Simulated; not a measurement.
# SrGaSiH (P3m1): reference runs

How does SrGaSiH come out in PBE? The cell is run as given and disturbed.

All numbers are computed with an electronic-structure code; they aren't measurements. Logs are shortened: lines on timing, memory, paths and dates and some standing lists are left out, and cuts for length are marked.

## Step 1: The structure

The structure is trigonal, space group P3m1 (No. 156). The conventional cell has a = 4.188 Å, b = 4.188 Å, c = 5.003 Å, α = 90.00°, β = 90.00°, γ = 120.00°. Sr (site symmetry 3m) is surrounded by 3 H at 2.47 Å. Ga (site symmetry 3m) has 1 H at 1.77 Å as nearest neighbours. Si (site symmetry 3m) is surrounded by 3 Ga at 2.47 Å. Around H (site symmetry 3m) lie 1 Ga at 1.77 Å.

## Step 2: Single point, PBE

Contents of input.yaml:

```yaml
crystal:
  lattice:
    - [4.1881, 0.0, 0.0]
    - [-2.09405, 3.6270009936, 0.0]
    - [0.0, 0.0, 5.0025]
  atoms:
    - { symbol: Sr, position: [0.0, 0.0, 0.0] }
    - { symbol: Ga, position: [0.6666666667, 0.3333333333, 0.5494] }
    - { symbol: Si, position: [0.3333333333, 0.6666666667, 0.4444] }
    - { symbol: H, position: [0.6666666667, 0.3333333333, 0.9031] }
hamiltonian:
  xc: pbe
  pseudopotentials: { kind: paw }
kpoints:
  mp_grid: { grid: [7, 7, 6] }
scf:
  occupations: { method: fermi_dirac, width: 0.05 }
output:
  forces: true
  stress: true
  eigenvalues: true
```

Potentials or basis: built-in PAW.

Command:

```
$ dft run input.yaml --threads 2 --pin off --max-ram 5120MiB --backend cpu --events-out ev --progress --plain --runs-dir out
```

The log of the run:

```text
Warning: RAYON_NUM_THREADS=2 ignored (pool sized by the plan → 2); use --threads N
Engine: dft, aarch64-unknown-linux-gnu
Pseudopotentials: kind: paw
Pseudopotential: Sr, paw, valence charge 10, recommended cutoff 420 eV (normal), Sr.paw
Pseudopotential: Ga, paw, valence charge 13, recommended cutoff 420 eV (normal), Ga.paw
Pseudopotential: Si, paw, valence charge 4, recommended cutoff 420 eV (normal), Si.paw
Pseudopotential: H, paw, valence charge 1, recommended cutoff 420 eV (normal), H.paw
Functional definition: PBE
  parameter kappa = 0.804
  parameter beta = 0.06672455060314922
  exchange = pbe_x(kappa = kappa, mu = beta*pi^2/3)
  correlation = pbe_c(beta = beta)
Crystal: 4 atoms, lattice volume = 75.989 Å³
Basis set: ecut = 420 eV, 1475 PW (Γ), exchange–correlation on 60×60×72 points (8 copies of the dense FFT grid, shifted against one another)
Bands: 18, of which v1, the nominal top of the filled ones, is band 14 counted from 1 (13 counted from 0)
Symmetry: 6 space group operations
Space group: P3m1 (ITA 156), of the structure as read, at distance tolerance 4.2e-5 Å
k-points: 40 of 294 (time reversal used)
Non-local potential: Sr, projectors of the file, l = 0: 3, l = 1: 2, l = 2: 2
Non-local potential: Ga, projectors of the file, l = 0: 2, l = 1: 2, l = 2: 3, l = 3: 1
Non-local potential: Si, projectors of the file, l = 0: 2, l = 1: 2, l = 2: 2
Non-local potential: H, projectors of the file, l = 0: 2, l = 1: 1
PAW form: soft (Blöchl's): semilocal exchange-correlation on the pseudo side does not see the compensation charge
PAW one-centre angular grid: Sr, 110 points (default); XC on 64 Gauss nodes
PAW one-centre angular grid: Ga, 590 points (default); XC on 64 Gauss nodes
PAW one-centre angular grid: Si, 110 points (default); XC on 64 Gauss nodes
PAW one-centre angular grid: H, 110 points (default); XC on 64 Gauss nodes
Initial density: superposition of atomic densities (neutral atoms: chi_scale 0, normalization atom), corrected by the library's trained network
Initial wavefunctions: pseudopotential atomic-orbital guess
Functional: x = pbe(κ = 0.804, μ = 0.2195149727645171), c = pbe(β = 0.06672455060314922)
SCF iter   1: F=—  HF=-7980.584376 eV  |F-HF|=—  |Δ(HF+E_count)|=         —  Δρ=2.72e-3  dr2=6.00e-3  ethr=1.77e-3  ⟨swp⟩=7.2  Hψ=4450  notcnv=0
preconditioner: auto → Resta (q_TF=auto, 2.310 Å⁻¹)  ε∞=3.3  [insulator: Δε(μ)=0.534 eV  Ē_g=14.192 eV  σ=0.050 eV  W_gap=0.98  n_scr=20 (ndim 8)  ℏωp=21.7 eV  f_vac=0.000  D(μ)=0.00/eV (n_scr^D=0)  ε∞_Penn≈3.3]
SCF iter   2: F=—  HF=-7980.584110 eV  |F-HF|=—  |Δ(HF+E_count)|=   2.67e-4  Δρ=1.70e-3  dr2=2.15e-3  ethr=2.14e-5  ⟨swp⟩=2.0  Hψ=1529  notcnv=0
SCF iter   3: F=—  HF=-7980.584311 eV  |F-HF|=—  |Δ(HF+E_count)|=   2.01e-4  Δρ=8.36e-4  dr2=4.52e-4  ethr=7.68e-6  ⟨swp⟩=2.0  Hψ=1120  notcnv=0
SCF iter   4: F=—  HF=-7980.583934 eV  |F-HF|=—  |Δ(HF+E_count)|=   3.77e-4  Δρ=1.94e-4  dr2=5.30e-5  ethr=1.61e-6  ⟨swp⟩=2.0  Hψ=1085  notcnv=0
SCF iter   5: F=—  HF=-7980.583903 eV  |F-HF|=—  |Δ(HF+E_count)|=   3.01e-5  Δρ=6.41e-5  dr2=5.07e-6  ethr=1.89e-7  ⟨swp⟩=3.0  Hψ=1228  notcnv=0
SCF iter   6: F=—  HF=-7980.583906 eV  |F-HF|=—  |Δ(HF+E_count)|=   2.09e-6  Δρ=1.83e-5  dr2=2.77e-7  ethr=1.81e-8  ⟨swp⟩=2.0  Hψ=919  notcnv=0
SCF iter   7: F=-7980.583906 eV  HF=-7980.583906 eV  |F-HF|=5.82e-9  |Δ(HF+E_count)|=   2.42e-7  Δρ=3.98e-6  dr2=1.47e-8  ethr=3.57e-10  ⟨swp⟩=6.8  Hψ=3934  notcnv=0
SCF 1 converged in 7 iterations: F = -7980.583906 eV  dr2 = 1.47e-8
SCF converged after 7 iterations
Free energy (F): -7980.583906 eV
Harris-Foulkes:  -7980.583906 eV  (|F-HF|=5.82e-9)
Internal energy: -7980.583840 eV  (E = F + TS)
E sigma→0 (E₀):  -7980.583873 eV
Entropy (-TS):   -0.000066 eV (-0.016 meV/atom)
Fermi energy:    8.080351 eV
--- Per-component energies (eV) ---
  E_band       = -143.363749
  E_kinetic    = 414.544099
  E_local      = -2859.435086  (includes V_loc(G=0)·N_el)
  E_nonlocal   = 652.301917
  E_hartree    = 1190.640728
  E_xc         = -307.108737
  E_vxc        = -279.177044  (∫ρ·V_xc dr)
  E_paw        = -5195.489834  (= ΣΔE_a)
  E_vpaw       = -452.881447  (= ΣTr[D̂ρ^β])
  E_aug_tail   = -0.001332  (compensation charges beyond the density's cutoff)
  E_ewald      = -1876.035595
  E_smearing   = -0.000066  (= −TS)
  E_closure    = 0.000000  (closes the sum)
  Σ components = -7980.583906   (vs F -7980.583906, Δ=0.00e0)
--- Forces (eV/Å), atoms counted from 1 ---
  atom   1  Sr     0.00000000     0.00000000    -0.00881249
  atom   2  Ga     0.00000000     0.00000000    -0.00811879
  atom   3  Si     0.00000000     0.00000000     0.00862601
  atom   4  H      0.00000000     0.00000000     0.00828474
  max |Σ_I F_I| component: 2.05e-5 eV/Å
--- Stress (GPa, compression-positive) ---
        0.102052       0.000000       0.000000
        0.000000       0.102052       0.000000
        0.000000       0.000000      -0.133319
  P = ⅓ Tr σ = 0.0236 GPa (0.236 kbar)
--- Band table (eV; the first three rows and the last of 40) ---
  k-point 0: bands = ["-27.3709", "-9.4961", "-9.3074", "-9.3074", "-6.9681", "-6.9009", "-6.9009", "-6.8644", "-6.8644", "-2.1861", "3.3602", "6.1347", "7.2559", "7.2559", "8.7993", "11.0605", "11.0605", "12.1823"]
  k-point 1: bands = ["-27.3707", "-9.5116", "-9.3068", "-9.3068", "-6.9665", "-6.9012", "-6.9012", "-6.8642", "-6.8642", "-2.0599", "2.8782", "6.6031", "7.3448", "7.3448", "8.9279", "10.5200", "10.5200", "11.7764"]
  k-point 2: bands = ["-27.3703", "-9.5419", "-9.3057", "-9.3057", "-6.9635", "-6.9019", "-6.9019", "-6.8638", "-6.8638", "-1.7698", "2.0934", "7.4044", "7.5554", "7.5554", "9.0971", "9.9223", "9.9223", "11.0790"]
  k-point 39: bands = ["-27.3542", "-9.5120", "-9.4825", "-9.4346", "-6.9381", "-6.9113", "-6.8914", "-6.8637", "-6.8573", "0.2293", "1.2720", "3.7784", "4.8338", "6.5532", "10.3762", "11.6318", "12.1948", "12.5781"]
```

Wall time 3.9 s (2 threads of Arm Neoverse V1, shared host); peak memory 0.39 GiB.

What came out:

- Free energy: -7980.5839 eV
- Pressure: 0.0 GPa
- Largest force: 0.009 eV/Å
- Band gap on the k mesh: 0.54 eV, indirect (least direct gap 1.13 eV)

Forces on the atoms (eV/Å):
```
Sr   0.000  0.000 -0.009
Ga   0.000  0.000 -0.008
Si   0.000  0.000  0.009
H    0.000  0.000  0.008
```

Stress tensor (GPa, compression positive):
```
 0.10  0.00  0.00
 0.00  0.10  0.00
 0.00  0.00 -0.13
```

Levels at points of the mesh, in eV from the valence-band top:
```tsv
k point	band 10	band 11	band 12	band 13	band 14	band 15	band 16	band 17	band 18
(0.00, 0.00, 0.00)	-10.05	-4.51	-1.73	-0.61	-0.61	0.93	3.19	3.19	4.32
(0.00, 0.00, -0.50)	-9.46	-6.14	-0.18	-0.18	0.00	1.13	1.82	1.82	2.91
```

Caveat: odd divisions of the mesh miss points on the zone boundary, where band edges often lie, so the gap on the mesh can be too wide.

## Step 3: Single point, PBE (atoms moved at random, drawn with an rms of 0.05 Å)

Contents of input.yaml:

```yaml
crystal:
  lattice:
    - [4.1881, 0.0, 0.0]
    - [-2.09405, 3.6270009936, 0.0]
    - [0.0, 0.0, 5.0025]
  atoms:
    - { symbol: Sr, position: [0.013318, 0.000589, 0.002489] }
    - { symbol: Ga, position: [0.659367, 0.32147, 0.551683] }
    - { symbol: Si, position: [0.337005, 0.675473, 0.444906] }
    - { symbol: H, position: [0.665309, 0.330029, 0.900522] }
hamiltonian:
  xc: pbe
  pseudopotentials: { kind: paw }
kpoints:
  mp_grid: { grid: [7, 7, 6] }
scf:
  occupations: { method: fermi_dirac, width: 0.05 }
output:
  forces: true
  stress: true
  eigenvalues: true
```

Potentials or basis: built-in PAW.

Command:

```
$ dft run input.yaml --threads 2 --pin off --max-ram 5120MiB --backend cpu --events-out ev --progress --plain --runs-dir out
```

The log of the run:

```text
Warning: RAYON_NUM_THREADS=2 ignored (pool sized by the plan → 2); use --threads N
[... 11 set-up lines as earlier in the session ...]
Crystal: 4 atoms, lattice volume = 75.989 Å³
[... 44 lines left out ...]
  E_aug_tail   = -0.001332  (compensation charges beyond the density's cutoff)
  E_ewald      = -1874.960601
  E_smearing   = -0.000138  (= −TS)
  E_closure    = 0.000000  (closes the sum)
  Σ components = -7980.552328   (vs F -7980.552328, Δ=0.00e0)
--- Forces (eV/Å), atoms counted from 1 ---
  atom   1  Sr    -0.19777076    -0.05086490    -0.01387486
  atom   2  Ga     0.08950588     0.66132163    -0.08013654
  atom   3  Si     0.03562315    -0.66396269    -0.00846208
  atom   4  H      0.07263821     0.05350604     0.10244970
  max |Σ_I F_I| component: 2.38e-5 eV/Å
--- Stress (GPa, compression-positive) ---
       -0.179164       0.249269      -0.025992
        0.249269       0.781780       0.440677
       -0.025992       0.440677       0.199563
  P = ⅓ Tr σ = 0.2674 GPa (2.674 kbar)
--- Band table (eV; the first three rows and the last of 148) ---
  k-point 0: bands = ["-27.3798", "-9.5043", "-9.3198", "-9.3150", "-6.9729", "-6.9069", "-6.8961", "-6.8663", "-6.8615", "-2.1927", "3.3130", "6.1446", "7.0969", "7.4406", "8.8118", "10.8302", "11.2791", "12.1187"]
  k-point 1: bands = ["-27.3796", "-9.5197", "-9.3194", "-9.3143", "-6.9715", "-6.9072", "-6.8964", "-6.8659", "-6.8614", "-2.0664", "2.8396", "6.6031", "7.1826", "7.5346", "8.9396", "10.3409", "10.6818", "11.7315"]
  k-point 2: bands = ["-27.3792", "-9.5502", "-9.3184", "-9.3130", "-6.9685", "-6.9078", "-6.8971", "-6.8653", "-6.8612", "-1.7756", "2.0620", "7.3475", "7.4279", "7.7609", "9.1107", "9.7714", "10.0590", "11.0413"]
  k-point 147: bands = ["-27.3666", "-9.5338", "-9.4778", "-9.3813", "-6.9542", "-6.9085", "-6.8918", "-6.8673", "-6.8552", "-0.6852", "2.0930", "4.3632", "5.3895", "6.7967", "9.7989", "10.1020", "10.9122", "12.1640"]
```

It took 11 s on 2 threads of Arm Neoverse V1, shared host; peak memory 0.51 GiB.

What came out:

```yaml
Free_energy: -7980.5523 eV
Pressure: 0.3 GPa
Largest_force: 0.672 eV/Å
Band_gap_on_the_k_mesh: 0.44 eV, indirect (least direct gap 1.11 eV)
```

Forces on the atoms (eV/Å):
```
Sr  -0.198 -0.051 -0.014
Ga   0.090  0.661 -0.080
Si   0.036 -0.664 -0.008
H    0.073  0.054  0.102
```

Stress tensor (GPa, compression positive):
```
-0.18  0.25 -0.03
 0.25  0.78  0.44
-0.03  0.44  0.20
```

Caveat: odd divisions of the mesh miss points on the zone boundary, where band edges often lie, so the gap on the mesh can be too wide. A k mesh can miss the band edges.
